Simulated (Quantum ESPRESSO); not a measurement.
Crystal: TiO.

```
CELL_PARAMETERS angstrom
3.03100 0.00000 0.00000
-1.51550 2.62492 0.00000
0.00000 0.00000 3.23770
ATOMIC_POSITIONS crystal
Ti 0.66667 0.33333 0.00000
O 0.00000 0.00000 0.50000
```

Base run:

```yaml
Program: Quantum ESPRESSO 7.5
Functional: LDA
Potentials_or_basis: GBRV 1.5 LDA
Cutoff: 612 eV
Density_cutoff: 4898 eV
k_mesh: 10 × 10 × 8
Occupations: fermi-dirac, width 0.05 eV
Spin: no spin polarisation
```

Its results: band gap on the k mesh none (metal or under the smearing width); pressure -45.0 GPa.

Task: The run is repeated on the same cell with these changes: functional from LDA to PBEsol; potentials or basis from GBRV 1.5 LDA to GBRV 1.5 PBEsol. What comes out?

Result: Band gap on the k mesh none (metal or under the smearing width); pressure -40.4 GPa.

Caveats: the pressure on the cell as given is tens of GPa; semilocal functionals often make such compounds metallic where correlation or magnetic order opens a gap, which also shifts bond lengths.

Wall time of the runs with 2 atoms in the input: PBEsol single point, 8.8 s; LDA band structure, 13 s. They ran on 2 MPI ranks of Intel Xeon Platinum 8259CL (Skylake/Cascade Lake). Each time covers all that its run computed. The hosts were shared, so the times are rough.
